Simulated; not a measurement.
TiP:

```xyz
4
Lattice="4.2339 0.0000 0.0000 -2.1170 3.6667 0.0000 0.0000 0.0000 4.8709" Properties=species:S:1:pos:R:3 pbc="T T T"
Ti    0.0000    2.4444    1.2177
Ti    2.1170    1.2222    3.6532
P     2.1170    1.2222    1.2177
P     0.0000    2.4444    3.6532
```

The cell comes from a database or a generator and needn't be the stable form of this composition.

Base run:

```yaml
Program: an electronic-structure code
Functional: PBEsol
Potentials_or_basis: built-in PAW
Cutoff: 420 eV
Density_cutoff: 1680 eV
k_mesh: 7 × 7 × 6
Occupations: fermi-dirac, width 0.05 eV
Spin: no spin polarisation
```

Its results: band gap on the k mesh none (metal or under the smearing width); pressure -3.5 GPa.

Task: The run is repeated on the same cell with these changes: hubbard terms from none to Ti d U = 3 eV; hubbard projectors from none to ortho-atomic (the default). What comes out?

Result: Band gap on the k mesh none (metal or under the smearing width); pressure -0.7 GPa.

Caveats: the PAW data sets come from PBE, with cores solved anew for the run's functional, which leaves a small shift of forces and pressure; U without spin polarisation on a metal has little footing (some runs); the U is typed as a test and isn't derived for this compound (some runs).

Not every run made on this cell is shown here.

Of two timed runs behind this (inputs of 4 atoms), the shorter took 11 s of wall time and the longer 14 s, on 2 threads of Intel Xeon at 2.5 GHz (Skylake/Cascade Lake). Launch command: `dft run input.yaml --threads 2 --pin off --max-ram 5632MiB --backend cpu --events-out ev --progress --plain --runs-dir out`. The hosts were shared, and the program was a development build.
